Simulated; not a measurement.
Runs of the program on LaTiO3. Symmetry: Pm-3m, No. 221, cubic system. The conventional cell has a = 3.920 Å, b = 3.920 Å, c = 3.920 Å, α = 90.00°, β = 90.00°, γ = 90.00°. La (site symmetry m-3m) has 12 O at 2.77 Å as nearest neighbours. Ti (site symmetry m-3m) is surrounded by 6 O at 1.96 Å. O (site symmetry 4/mmm) has 2 Ti at 1.96 Å as nearest neighbours. Measurements of this composition are mostly on another form, of space group No. 62.

```csv
level,U,hubbard projectors,double counting,gap on the mesh (eV),pressure (GPa),relaxed volume (Å³/atom)
PBEsol+U,"La f U = 8 eV, Ti d U = 8 eV",ortho-atomic (the default),fll (the default),none,0.0,12.29
PBEsol+U,"La f U = 3 eV, Ti d U = 3 eV",ortho-atomic (the default),fll (the default),none,0.0,12.04
PBEsol,-,-,-,none,0.0,11.91
PBEsol+U,"La f U = 4 eV, Ti d U = 4 eV",ortho-atomic (the default),fll (the default),none,0.0,12.09
PBEsol+U,"La f U = 1 eV, Ti d U = 1 eV",ortho-atomic (the default),fll (the default),none,0.0,(a)
PBEsol+U,"La f U = 5 eV, Ti d U = 5 eV",ortho-atomic (the default),fll (the default),none,0.0,(b)
PBEsol+U,"La f U = 6 eV, Ti d U = 6 eV",ortho-atomic (the default),fll (the default),none,0.0,12.19
PBEsol+U,"La f U = 2 eV, Ti d U = 2 eV",ortho-atomic (the default),fll (the default),none,0.0,11.99
```

Alike in all rows: task relaxation of cell and atoms; potentials or basis built-in PAW; no spin polarisation; cell relaxed; k mesh 7 × 7 × 7; cutoff (eV) 420; smearing fermi-dirac 0.05 eV.

Task: Fill in the values left out.

Result: (a) 11.95; (b) 12.14.

Caveats: the plane-wave basis is chosen anew once the cell has moved, so the energies of steps on either side of that aren't comparable; an odd number of electrons without spin polarisation forces a metal; a magnetic or distorted state may lie lower; the PAW data sets come from PBE, with cores solved anew for the run's functional, which leaves a small shift of forces and pressure; the magnetic or orbital state may not be the lowest (some runs); U without spin polarisation on a metal has little footing (some runs); semilocal functionals often make such compounds metallic where correlation or magnetic order opens a gap, which also shifts bond lengths (some runs).

A k mesh can miss the band edges, and the runs leave out spin-orbit coupling on La.

A gap of «none» marks a metal or a gap under the smearing width.

Wall times with 5 atoms in the input: PBEsol cell relaxation, 4.6 s; PBEsol+U cell relaxation (7 runs), 3.7 to 6.7 s each. They ran on 2 threads of Intel Xeon 6975P-C (Granite Rapids). Launch command: `dft run input.yaml --threads 2 --pin off --max-ram 5632MiB --backend cpu --events-out ev --progress --plain --runs-dir out`. This isn't a like-for-like benchmark. The hosts were shared with other jobs. The program was a development build.
